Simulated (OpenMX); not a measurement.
The system is Al2O3.

```
Al O
1.0
     4.83556   -2.75217    0.00000
     4.83556    2.75217    0.00000
     0.00000    0.00000    4.92453
Al O
4 6
Direct
  0.00767 0.32864 0.93177
  0.67136 0.99233 0.93177
  0.32864 0.00767 0.43177
  0.99233 0.67136 0.43177
  0.21910 0.78090 0.48915
  0.10106 0.34116 0.58752
  0.65884 0.89894 0.58752
  0.34116 0.10106 0.08752
  0.89894 0.65884 0.08752
  0.78090 0.21910 0.98915
```

Measurements of this composition are mostly on another form, of space group No. 167.

* Program: OpenMX 3.8.5
* Task: single point
* Functional: PBE
* Potentials or basis: OpenMX 2013 PBE set, Al7.0-s2p2d1, O6.0-s2p2d1, grid cutoff 400 Ry
* k mesh: 7 × 7 × 7
* Occupations: fermi-dirac, width 0.05 eV
* Spin: no spin polarisation

On this cell: pressure 4.1 GPa; largest force 0.316 eV/Å; band gap on the k mesh 4.67 eV, direct.

The same run follows on a disturbed copy (atoms moved at random, drawn with an rms of 0.05 Å):

```xyz
10
Lattice="4.8356 -2.7522 0.0000 4.8356 2.7522 0.0000 0.0000 0.0000 4.9245" Properties=species:S:1:pos:R:3 pbc="T T T"
Al    1.5564    0.8761    4.5628
Al    8.0638    0.9139    4.5804
Al    1.6388   -0.8914    2.1403
Al    8.0893   -0.8580    2.1028
O     4.8561    1.5194    2.3969
O     2.1666    0.6272    2.8761
O     7.5452    0.6807    2.8368
O     2.1268   -0.6829    0.4385
O     7.4672   -0.6658    0.4192
O     4.8292   -1.5089    4.8360
```

What does the disturbed cell give?

The energy moves by +20.7 meV/atom; pressure 4.7 GPa; largest force 2.577 eV/Å; band gap on the k mesh 4.73 eV, direct.

Forces in eV/Å, atoms in the order of the input:
```
Al   2.488 -0.635 -0.217
Al  -1.537 -0.832 -0.479
Al  -0.102  0.270 -0.814
Al  -1.049 -0.600 -0.248
O   -0.162 -0.200  0.276
O    0.089  0.918  0.461
O    0.795 -0.623  1.151
O   -0.242  0.639 -0.543
O    0.667  0.526 -0.085
O   -0.956  0.554  0.495
```

Caveats: an odd mesh through Γ misses points on the zone boundary, where band edges often lie; the basis of atomic orbitals isn't converged, which shifts pressures, moduli and gaps.

Cost: of two timed runs behind this (PBE single point; inputs of 10 atoms), the shorter needed 5.6 min of wall time and the longer 6 min, on one thread of Arm Neoverse V1. Launch command: `openmx Al2O3.dat -nt 1 > Al2O3.std`. The hosts were shared, so the times are rough.
